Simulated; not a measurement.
LDA, PBE, PBEsol and r²SCAN on TlBr

```yaml
crystal:
  lattice:
    - [0.00000, 3.34204, 3.34204]
    - [3.34204, 0.00000, 3.34204]
    - [3.34204, 3.34204, 0.00000]
  atoms:
    - { symbol: Tl, position: [0.00000, 0.00000, 0.00000] }
    - { symbol: Br, position: [0.50000, 0.50000, 0.50000] }
```

Atom numbers follow the list: Tl1, Br2.

The cell is the one relaxed in the Materials Project (mp-568560), not relaxed further here; entries there can be hypothetical.

No spin–orbit coupling, which matters for the heavy atoms here.

One fixed cell is solved with several functionals by full-potential LAPW, scalar-relativistically. A positive pressure means that the functional wants a larger cell.

Settings: a Γ-centred 6×6×6 k mesh, Fermi–Dirac smearing of 0.02 eV, basis error target 1 meV/atom, no spin polarisation.

One of the runs gave P (GPa) = -2.34, gap over the k mesh and a high-symmetry path (eV) = 1.95, lowest level at Γ above −25 eV, from the valence-band top or, without a gap, the Fermi level (eV) = -13.81. Which setting was it?
A. r²SCAN
B. PBEsol
C. PBE
D. LDA

D. The full set:
```tsv
setting	P (GPa)	gap over the k mesh and a high-symmetry path (eV)	lowest level at Γ above −25 eV, from the valence-band top or, without a gap, the Fermi level (eV)
r²SCAN	0.00	2.51	-14.30
LDA	-2.34	1.95	-13.81
PBEsol	-1.02	2.05	-13.80
PBE	0.72	2.17	-13.79
```

Run times: 4 timed runs behind this (inputs of 2 atoms) took 8.3 to 20 s of wall time each, on one thread (processor not recorded). The program was a development build.
